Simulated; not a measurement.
The system is Cu3N.

```
CELL_PARAMETERS angstrom
3.80700 0.00000 0.00000
0.00000 3.80700 0.00000
0.00000 0.00000 3.80700
ATOMIC_POSITIONS crystal
Cu 0.00000 0.00000 0.50000
Cu 0.00000 0.50000 0.00000
Cu 0.50000 0.00000 0.00000
N 0.00000 0.00000 0.00000
```

Base run:

```yaml
Program: an electronic-structure code
Functional: r2SCAN0
Potentials_or_basis: built-in PAW
Cutoff: "500 eV (not typed: the program's choice for these potentials)"
k_mesh: 4 × 4 × 4
Occupations: fermi-dirac, width 0.05 eV
Spin: no spin polarisation
```

Its results: band gap on the k mesh 1.75 eV, indirect (least direct gap 2.52 eV); pressure -0.6 GPa.

Problem. The run is repeated on the same cell with these changes: functional from r2SCAN0 to B3LYP; cutoff from 500 eV (not typed: the program's choice for these potentials) to 420 eV (not typed: the program's choice for these potentials). What comes out?

Solution. Band gap on the k mesh 1.55 eV, indirect (least direct gap 2.22 eV); pressure 6.2 GPa.

Caveats: the PAW data sets come from PBE, with cores solved anew for the run's functional, which leaves a small shift of forces and pressure; the thresholds are loose for stress.

Wall-clock times with 4 atoms in the input: B3LYP band structure, 6.4 min; r2SCAN0 band structure, 7.3 min. They ran on 2 threads of Intel Xeon at 2.5 GHz (Skylake/Cascade Lake). This isn't a like-for-like benchmark. The hosts were shared, and the program was a development build.
